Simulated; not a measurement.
# LiBr under changes of volume

One of the cells (20.812 Å³/atom); the others are scaled copies at fixed shape and fractional positions:

```
CELL_PARAMETERS angstrom
0.00000 2.75065 2.75065
2.75065 0.00000 2.75065
2.75065 2.75065 0.00000
ATOMIC_POSITIONS crystal
Br 0.50000 0.50000 0.50000
Li 0.00000 0.00000 0.00000
```

* Program: an electronic-structure code
* Functional: LDA
* Potentials or basis: built-in PAW
* Cutoff: 420 eV (not typed: the program's choice for these potentials)
* k mesh: 8 × 8 × 8
* Occupations: fermi-dirac, width 0.05 eV
* Spin: no spin polarisation

```tsv
volume (Å³/atom)	energy over the lowest point (meV/atom)	pressure (GPa)	gap on the mesh (eV)
19.563	0.00	-1.3	4.93
19.979	4.19	-1.9	4.83
20.395	9.72	-2.4	4.73
20.812	16.44	-2.8	4.64
21.228	?	?	?
21.644	32.88	-3.5	4.48
22.060	42.39	-3.8	4.40
```

Q: What does the run at 21.228 Å³/atom give?

A: Energy over the lowest point 24.20 meV/atom; pressure -3.2 GPa; gap on the mesh 4.56 eV.

Worked out: A Birch-Murnaghan fit of order 3 (a polynomial in V^(-2/3)) to the other rows has no minimum within the range. It gives 24.20 meV/atom at 21.228 Å³/atom, against the run's 24.20, and -dE/dV = -3.2 GPa, against -3.2. A straight line through the other rows of the gap, of slope -4.39 eV per unit of ln V (its deformation potential), gives 4.56 eV, against the run's 4.56.

Energies are extrapolated to zero smearing.

Caveats: the PAW data sets come from PBE, with cores solved anew for the run's functional, which leaves a small shift of forces and pressure.

Spin-orbit coupling on Br is left out.

Cost: 7 timed runs behind this (LDA single point; inputs of 2 atoms) took 0.43 to 0.93 s of wall time each (median 0.45 s), on 2 threads of Arm Neoverse V2. Launch command: `dft run input.yaml --threads 2 --pin off --max-ram 5632MiB --backend cpu --events-out ev --progress --plain --runs-dir out`. The hosts were shared, so the times are rough. The program was a development build.
